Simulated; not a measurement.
# Bi: PBE against r²SCAN

Computed with an electronic-structure code (plane waves, PAW, scalar-relativistic; cutoff 420 eV, 500 eV for r²SCAN). Each structure is relaxed under each functional. All energies are static (0 K, no zero-point motion). Only the structures computed here compete, so a lower one can exist. For metals, differences of a few meV/atom aren't resolved. Spin–orbit coupling is left out.

Listed are the named types that both functionals hold; other structures are left out. PBE gives, over the grey arsenic (A7) type:

| type | V (Å³/atom) | ΔE (meV/atom) | gap on mesh (eV) |
| --- | --- | --- | --- |
| grey arsenic (A7) | 37.06 | 0 | 0.00 |
| beta-tin | 34.04 | 41 | 0.00 |
| black phosphorus | 36.37 | 50 | 0.00 |
| simple hexagonal | 33.70 | 67 | 0.00 |
| lonsdaleite | 46.22 | 77 | 0.21 |
| bcc | 31.63 | 129 | 0.00 |
| hcp | 31.68 | 143 | 0.00 |
| omega | 32.01 | 146 | 0.00 |
| samarium (9R) | 31.70 | 149 | 0.00 |
| dhcp | 31.69 | 157 | 0.00 |
| indium (bct) | 31.95 | 179 | 0.00 |
| fcc | 31.78 | 183 | 0.00 |
| diamond | 48.38 | 193 | 0.00 |

Question: At what pressure would beta-tin replace grey arsenic (A7), taking ΔE/ΔV?

Answer: ΔE = 41 meV/atom over ΔV = 3.03 Å³/atom gives 2.2 GPa, ignoring compression.

Question: What changes under r²SCAN?

Answer: The same types give:

```
             type  V (Å³/atom)  ΔE (meV/atom)  gap on mesh (eV)
grey arsenic (A7)        36.61              0              0.07
         beta-tin        33.48             93              0.00
 black phosphorus        36.96             46              0.00
 simple hexagonal        33.16            123              0.00
      lonsdaleite        45.06            114              0.12
              bcc        31.15            233              0.00
              hcp        31.18            260              0.00
            omega        31.59            250              0.00
    samarium (9R)        31.22            266              0.00
             dhcp        31.20            276              0.00
     indium (bct)        31.73            290              0.00
              fcc        31.38            316              0.00
          diamond        47.30            247              0.00
```

The grey arsenic (A7) type stays lowest. 1 pair of low types change places by more than 9 meV/atom: simple hexagonal and lonsdaleite. The change from grey arsenic (A7) to beta-tin moves to 4.8 GPa, from 2.2. Volumes change by -1.3 % on average.

Wall-clock times, where recorded: PBE cell relaxation (48 runs), 7 s to 29 min each; r2SCAN cell relaxation (31 runs), 6.1 s to 28 min each. They ran on 1 to 4 threads of various Arm Neoverse and Intel Xeon processors (where recorded). Each time covers all that its run computed. Some hosts were shared, and the program was a development build.
